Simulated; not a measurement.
Crystal: BeCo.

```
Co Be
1.0
     2.60600    0.00000    0.00000
     0.00000    2.60600    0.00000
     0.00000    0.00000    2.60600
Co Be
1 1
Direct
  0.50000 0.50000 0.50000
  0.00000 0.00000 0.00000
```

Base run:

```yaml
Program: an electronic-structure code
Functional: LDA
Potentials_or_basis: all-electron LAPW, scalar-relativistic
Cutoff: 277 eV (chosen from the basis error)
Basis_error_allowed: 0.001 eV/atom
k_mesh: 10 × 10 × 10
Occupations: fermi-dirac, width 0.05 eV
Spin: collinear spin, ferromagnetic start
Starting_moments: "[2.0, 0.0] μB"
```

Its results: pressure -15.6 GPa; net moment 0.40 μB per cell; site moments Co +0.42; Be -0.01 μB.

The run is repeated on the same cell with these changes: functional from LDA to PBEsol. What comes out?

Pressure -9.0 GPa; net moment 0.45 μB per cell; site moments Co +0.48; Be -0.02 μB.

PBEsol binds less tightly than LDA, so the same cell stands under more pressure.

Wall-clock times with 2 atoms in the input: LDA band structure, 10 s; PBEsol band structure, 10 s. They ran on 2 threads of Arm Neoverse V2. The times give a sense of scale, and aren't a controlled comparison. The hosts were shared, so the times are rough. The program was a development build.
